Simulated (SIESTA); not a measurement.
# TaRu under changes of volume

One of the cells (16.445 Å³/atom); the others are scaled copies at fixed shape and fractional positions:

```
Ta Ru
1.0
     1.66508   -2.35712    0.00000
     1.66508    2.35712    0.00000
     0.00000    0.00000    4.18999
Ta Ru
1 1
Direct
  0.50000 0.50000 0.50000
  0.00000 0.00000 0.00000
```

The cell comes from a database or a generator and needn't be the stable form of this composition.

```yaml
Program: SIESTA 5.4.2
Functional: PBE
Potentials_or_basis: PseudoDojo 0.4 standard (PBE files)
Basis: DZP (energy shift 0.003 Ry; two zetas on semicore shells)
Grid_cutoff: 800 Ry
Energy_shift: 0.003 Ry
k_mesh: 10 × 10 × 7
Occupations: fermi-dirac, width 0.05 eV
Spin: no spin polarisation
```

| volume (Å³/atom) | energy over the lowest point (meV/atom) | pressure (GPa) |
| --- | --- | --- |
| 15.155 | ? | ? |
| 15.477 | 24.17 | 12.5 |
| 15.800 | 5.31 | 6.6 |
| 16.445 | 0.00 | -3.4 |
| 16.767 | 11.48 | -7.7 |
| 17.090 | 31.04 | -11.5 |

What does the run at 15.155 Å³/atom give?

Energy over the lowest point 55.56 meV/atom; pressure 19.1 GPa.

Worked out: A Birch-Murnaghan fit of order 3 (a polynomial in V^(-2/3)) to the other rows has its minimum at 16.20 Å³/atom with B0 = V·E''(V) = 244 GPa and B' = 4.3 at fixed shape and positions, which overstates the stiffness. It gives 55.42 meV/atom at 15.155 Å³/atom, against the run's 55.56, and -dE/dV = 18.9 GPa, against 19.1.

Energies are extrapolated to zero smearing.

Caveats: short orbitals over semicore shells can move pressures by several GPa; the basis of atomic orbitals isn't converged, which shifts pressures, moduli and gaps.

Time and hardware: 6 timed runs behind this (PBE single point; inputs of 2 atoms) needed 86 s to 1.7 min of wall time each (median 94 s), on one thread of Arm Neoverse V1. Launch command of the longest: `siesta TaRu.fdf > TaRu.out 2>&1`. The hosts were shared with other jobs.
